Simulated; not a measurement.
Computed with DFT PBE, scalar-relativistic, plane waves, PAW. Settings: cutoff 420 eV, Γ-centred meshes spaced at most about 0.3 Å⁻¹, and about 0.25 Å⁻¹ or finer for metals (2π included), Gaussian smearing. No spin polarisation.

Each guess is relaxed in cell and atoms at zero pressure, on a coarse mesh first where it starts far from rest and then on a converged one. The steps can't lower the symmetry of the start, but it can rise. Energies are static (0 K, no zero-point motion).

This guess for LiPt₂ isn't its lowest structure:

```xyz
3
Lattice="2.9256 0.0000 0.0000 -1.4628 2.5336 0.0000 0.0000 0.0000 6.8966" Properties=species:S:1:pos:R:3 pbc="T T T"
Li    0.0000    0.0000    0.0000
Pt    1.4628    0.8445    4.5557
Pt    0.0000    1.6891    2.3409
```

Task: What does it relax into?

Result: P-3m1 at 17.0 Å³/atom → P-3m1 at 14.7 Å³/atom. Conventional cell: a = 2.715 Å, c = 6.895 Å. Li has 6 Pt at 2.66 Å and 6 Li at 2.71 Å; Pt has 3 Li at 2.66 Å, 6 Pt at 2.71 Å and 3 Pt at 3.02 Å.

```cif
data_structure
_symmetry_space_group_name_H-M 'P-3m1'
_symmetry_Int_Tables_number 164
_cell_length_a 2.7148
_cell_length_b 2.7148
_cell_length_c 6.8946
_cell_angle_alpha 90.000
_cell_angle_beta 90.000
_cell_angle_gamma 120.000
_cell_volume 44.01
loop_
_atom_site_label
_atom_site_type_symbol
_atom_site_symmetry_multiplicity
_atom_site_Wyckoff_symbol
_atom_site_fract_x
_atom_site_fract_y
_atom_site_fract_z
_atom_site_occupancy
Li1 Li 1 a 0.00000 0.00000 0.00000 1
Pt1 Pt 2 d 0.66667 0.33333 0.68749 1
```

Task: Compare it with the lowest LiPt₂ structure at this level.

Result: It lies 60 meV/atom above the lowest of the 7 forms computed, a structure that the Crystallography Open Database (COD) lists, of the cubic Laves (C15) type. Space group Fd-3m (No. 227), cubic, a = 7.439 Å. Li is surrounded by 12 Pt at 3.08 Å and 4 Li at 3.22 Å; Pt is surrounded by 6 Pt at 2.63 Å and 6 Li at 3.08 Å. That form has 17.2 Å³/atom and no gap on its mesh, nor has the guess's end. Counting all near atoms (those within 1.25 times the shortest distance at each site; a plus sign parts nearer from farther groups), the guess's end has Li 12, Pt 9+3 and the lowest form has Li 16, Pt 6+6.

Spin–orbit coupling, which can matter for Pt, is left out. Some candidate types were left out of the draw beforehand, so a known form may be missing.
